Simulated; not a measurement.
CuF2, 3 atoms in the cell. The typed cell holds 3 atoms: a = 3.747 Å, b = 3.747 Å, c = 3.607 Å, α = 90.00°, β = 90.00°, γ = 90.00°. The cell comes from a database or a generator and needn't be the stable form of this composition. The cell isn't the ideal one: atoms moved at random, drawn with an rms of 0.05 Å.

* Program: an electronic-structure code
* Task: single point
* Functional: PBEsol
* Potentials or basis: all-electron LAPW, scalar-relativistic
* Cutoff: 529 eV (chosen from the basis error)
* Basis error allowed: 0.001 eV/atom
* k mesh: 7 × 7 × 7
* Occupations: fermi-dirac, width 0.05 eV
* Spin: no spin polarisation

Potentials or basis: all-electron LAPW, scalar-relativistic.

Launch:

```console
$ dft run input.yaml --threads 2 --pin off --max-ram 8192MiB --backend cpu --events-out ev --progress --plain --runs-dir out
```

Hardware: 2 threads of AMD EPYC 7R43 64-Core Processor (Zen 3) (shared host).

Estimate the wall time of this run.

Wall time 89 s on 2 threads of AMD EPYC 7R43 64-Core Processor (Zen 3), on a shared host, peak memory 1.1 GiB. Counts: scf iterations 9, plane waves 1385, k points 172, bands 23.
